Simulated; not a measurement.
Structure relaxation of MnBe12

Theory: DFT PBE, scalar-relativistic, plane waves, PAW. Cutoff 420 eV, Γ-centred k mesh, Gaussian smearing, collinear spin, first started from parallel moments.

The start is a database structure of MnBe12, space group I4/mmm (No. 139).

```yaml
crystal:
  lattice:
    - [-3.60863, 3.60863, 2.06243]
    - [3.60863, -3.60863, 2.06243]
    - [3.60863, 3.60863, -2.06243]
  atoms:
    - { symbol: Be, position: [0.00000, 0.00000, 0.50000] }
    - { symbol: Be, position: [0.50000, 0.50000, 0.50000] }
    - { symbol: Be, position: [0.00000, 0.50000, 0.00000] }
    - { symbol: Be, position: [0.50000, 0.00000, 0.00000] }
    - { symbol: Be, position: [0.34826, 0.00000, 0.34826] }
    - { symbol: Be, position: [0.65174, 0.00000, 0.65174] }
    - { symbol: Be, position: [0.00000, 0.65174, 0.65174] }
    - { symbol: Be, position: [0.00000, 0.34826, 0.34826] }
    - { symbol: Be, position: [0.28541, 0.50000, 0.78541] }
    - { symbol: Be, position: [0.71459, 0.50000, 0.21459] }
    - { symbol: Be, position: [0.50000, 0.71459, 0.21459] }
    - { symbol: Be, position: [0.50000, 0.28541, 0.78541] }
    - { symbol: Mn, position: [0.00000, 0.00000, 0.00000] }
```

Steps on the 10×10×10 mesh (13 atoms). 4 of 6 steps are shown, and the free energy counts from the last. Trial steps that were taken back and renewals of the plane-wave basis can be among the rows.

| step | ΔF (meV/atom) | V (Å³/atom) | P (GPa) | largest force component (eV/Å) |
| --- | --- | --- | --- | --- |
| 1 | 2.4 | 8.26 | -1.95 | 0.234 |
| 2 | 0.6 | 8.19 | -1.01 | 0.135 |
| 3 | 0.0 | 8.11 | 0.06 | 0.029 |
| 6 | 0.0 | 8.11 | -0.02 | 0.000 |

A final relaxation ran on a 10×10×10 mesh. The relaxed crystal, I4/mmm (No. 139):

Space group I4/mmm (No. 139). a = 7.165 Å, b = 7.165 Å, c = 4.110 Å, α = 90.00°, β = 90.00°, γ = 90.00°
| atom | site | symmetry | x | y | z |
| --- | --- | --- | --- | --- | --- |
| Be | 8f | ..2/m | 0.7500 | 0.7500 | 0.2500 |
| Be | 8i | m2m. | 0.0000 | 0.3469 | 0.0000 |
| Be | 8j | m2m. | 0.0000 | 0.7899 | 0.5000 |
| Mn | 2a | 4/mmm | 0.0000 | 0.0000 | 0.0000 |

| Property | Result |
| --- | --- |
| Volume per atom | 8.11 Å³ |
| Density | 2.57 g/cm³ |
| Energy over the elements | -0.06 eV/atom |
| Gap on the 10×10×10 mesh | 0 eV (a metal) |
| Net moment per atom | 0.10 μB |
| Largest site moment | 1.72 μB |

Formation energies are uncorrected and refer to the elements' standard structures at the same level.

The final run used a 10×10×10 mesh on its 13-atom cell and 0.10 eV smearing. For metals, differences of a few meV/atom aren't resolved.

Symmetry constrained the relaxation, so the result can be a saddle point.

Cost: 2 runs of about 7.1 core-minutes in all, on Arm Neoverse V1 (shared hosts).